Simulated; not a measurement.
Runs of the program on BaC2. It takes space group I4/mmm (No. 139, tetragonal). Conventional cell: a = 4.407 Å, b = 4.407 Å, c = 7.269 Å, α = 90.00°, β = 90.00°, γ = 90.00°. Ba (site symmetry 4/mmm) has 10 C at 3.00 to 3.18 Å as nearest neighbours. C (site symmetry 4mm) has 1 C at 1.26 Å as nearest neighbours. The cell comes from a database or a generator and needn't be the stable form of this composition.

```tsv
task	level	potentials or basis	cell	k mesh	cutoff (eV)	smearing	level	run kind	points for each segment of the path	gap on the mesh (eV)	pressure (GPa)	relaxed volume (Å³/atom)	largest force (eV/Å)
relaxation of cell and atoms	PBEsol	built-in PAW	relaxed	9 × 9 × 9	420	fermi-dirac 0.05 eV	-	-	-	(b)	0.0	22.25	-
band structure	LDA	built-in PAW	as given	8 × 8 × 8	420	fixed	lda	scf	-	1.50	(d)	-	0.59
band structure	PBEsol	built-in PAW	as given	9 × 9 × 9	420	fermi-dirac 0.05 eV	-	-	14	(c)	(a)	-	0.06
relaxation of cell and atoms	PBEsol	built-in PAW earlier set	relaxed	9 × 9 × 9	820	fermi-dirac 0.05 eV	-	-	-	1.40	0.0	22.23	-
band structure	PBE0	built-in PAW	as given	6 × 6 × 6	420	fixed	pbe0	scf	-	3.64	-	-	0.96
```

Alike in all rows: no spin polarisation.

Fill in the values left out.

(a) -2.3; (b) 1.41; (c) 1.58; (d) -4.2.

Caveats: spin-orbit coupling is left out, which moves the levels of the heavy elements; the PAW data sets come from PBE, with cores solved anew for the run's functional, which leaves a small shift of forces and pressure; odd divisions of the mesh miss points on the zone boundary, where band edges often lie, so the gap on the mesh can be too wide (some runs); the plane-wave basis is chosen anew once the cell has moved, so the energies of steps on either side of that aren't comparable (some runs).

A k mesh can miss the band edges, and the runs leave out spin-orbit coupling on Ba.

Not every run made on this cell is shown here.

Wall-clock times with 3 atoms in the input: LDA band structure, 1.6 s on 2 threads; PBEsol band structure, 5.5 s on 2 threads; PBEsol cell relaxation (2 runs), 19 to 32 s each on 2 threads; PBE0 band structure, 48 s on one NVIDIA H100 GPU, with 2 threads. They ran on 2 threads of various AMD EPYC, Arm Neoverse and Intel Xeon processors, plus one NVIDIA H100 GPU for one of the runs. Each time covers all that its run computed. The hosts were shared with other jobs. The program was a development build.
